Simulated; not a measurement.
P, DFT, r2SCAN, all-electron LAPW, scalar-relativistic, run on 1 thread of Arm Neoverse V1 on a shared host.

The cell comes from COD entry 1534547, which wasn't checked; take it as a given geometry.

Command: `dft run input.yaml --threads 1 --pin off --max-ram 2048MiB --backend cpu --events-out ev --progress --plain --runs-dir out`

```yaml
crystal:
  lattice:
    - [4.2729048574, 0.0, 0.0]
    - [0.0, 4.2729048574, 0.0]
    - [0.0, 0.0, 4.378]
  atoms:
    - { symbol: P, position: [0.0, 0.0, 0.0] }
kpoints:
  mp_grid: { grid: [10, 10, 9] }
  band_path:
    path:
      - [0.0, 0.0, 0.0]
      - [0.0, 0.5, 0.0]
      - [0.5, 0.5, 0.0]
      - [0.0, 0.0, 0.0]
      - [0.0, 0.0, 0.5]
      - [0.0, 0.5, 0.5]
      - [0.5, 0.5, 0.5]
      - [0.0, 0.0, 0.5]
      - [0.0, 0.5, 0.0]
    npoints: 5
scf:
  occupations: { method: fermi_dirac, width: 0.08 }
hamiltonian:
  xc: r2scan
  pseudopotentials: { kind: all_electron, lapw: { basis_error: 0.00025 } }
output:
  forces: true
  stress: true
  eigenvalues: true
```

(1) How large is the problem that the program sets up?

(2) About how long does it take, and how much memory does it use?

(3) And the same cell and mesh by frozen-core PAW, asked for forces, stress, eigenvalues, efg and the same band path, on the same hardware?

Results:

(1) 105 irreducible k-points, 131 plane waves at Γ, 10 bands.

(2) 7.3 s of wall time for 6 SCF iterations, with a peak of 0.27 GiB. Times on shared machines scatter by tens of per cent.

(3) 13 s, peak memory 0.51 GiB.
